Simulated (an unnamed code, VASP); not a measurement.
## GaAs in VASP and in the unnamed code

Contents of INCAR:

```
SYSTEM = GaAs
  ALGO = Normal
  EDIFF = 1E-7
  ENCUT = 520
  GGA = PE
  ISIF = 2
  ISMEAR = -1
  LASPH = .True.
  LCHARG = .False.
  LREAL = .False.
  LWAVE = .False.
  NBANDS = 16
  NELM = 60
  PREC = Accurate
  SIGMA = 0.05
```

File KPOINTS:

```
k-points
0
Gamma
  10 10 10
  0 0 0
```

POSCAR

```
GaAs
1.0
   -2.5266515546      2.6833191432      1.5139547660
    2.5266515546     -2.6833191432      1.5139547660
    2.5266515546      2.6833191432     -1.5139547660
As Ga
1 1
Direct
    0.9524160000      0.9524160000      0.0000000000
    0.6020630000      0.1020630000      0.5000000000
```

The input input.yaml:

```yaml
crystal:
  lattice:
    - [-2.5266515546, 2.6833191432, 1.513954766]
    - [2.5266515546, -2.6833191432, 1.513954766]
    - [2.5266515546, 2.6833191432, -1.513954766]
  atoms:
    - { symbol: As, position: [0.952416, 0.952416, 0.0] }
    - { symbol: Ga, position: [0.602063, 0.102063, 0.5] }
hamiltonian:
  xc: pbe
  pseudopotentials: { kind: paw }
kpoints:
  mp_grid: { grid: [10, 10, 10] }
scf:
  occupations: { method: fermi_dirac, width: 0.05 }
output:
  forces: true
  stress: true
  eigenvalues: true
```

Change from the starting cell: volume scaled by 1.06.

Alike in both runs: task single point; functional PBE; k mesh 10 × 10 × 10; occupations fermi-dirac, width 0.05 eV; no spin polarisation.

|  | VASP | unnamed code |
| --- | --- | --- |
| version | VASP 6.6.1 | unnamed code |
| potentials or method | VASP PAW PBE potentials, release 64 (As, Ga_d) | unnamed-code PAW |
| plane-wave cutoff (eV) | 520 | 420 |
| valence electrons in the cell | 18 | 28 |

VASP gave:

```
gap on the k mesh at the Fermi level (eV)       : none
pressure (GPa)                                  : -3.3
largest component of the traceless stress (GPa) : 0.63
rms of the force components (eV/Å)              : 0.012
```

Q: Which values does the unnamed code return?

A: gap on the k mesh at the Fermi level (eV): none; pressure (GPa): -3.4; largest component of the traceless stress (GPa): 0.66; rms of the force components (eV/Å): 0.013.

Atom by atom the forces differ by 0.001 eV/Å (rms over components). A gap of «none» marks a metal or a gap that the smearing closes. The two sets of potentials don't hold the same shells in valence.

Cost of the runs:

|  | VASP | unnamed code |
| --- | --- | --- |
| wall time | not given | 4.9 s |
| run on | 1 core | 2 threads |
| processor | Intel Xeon Platinum 8488C (Sapphire Rapids) | Arm Neoverse V2 |
| launch command | `mpirun -np 1 vasp_std > vasp.out` | `dft run input.yaml --threads 2 --pin off --max-ram 5120MiB --backend cpu --events-out ev --progress --plain --runs-dir out` |

Each time is that of a single run on a shared host, so it is rough. A run may also have computed things that aren't shown. The unnamed code was a development build. These times show the scale of the cost.
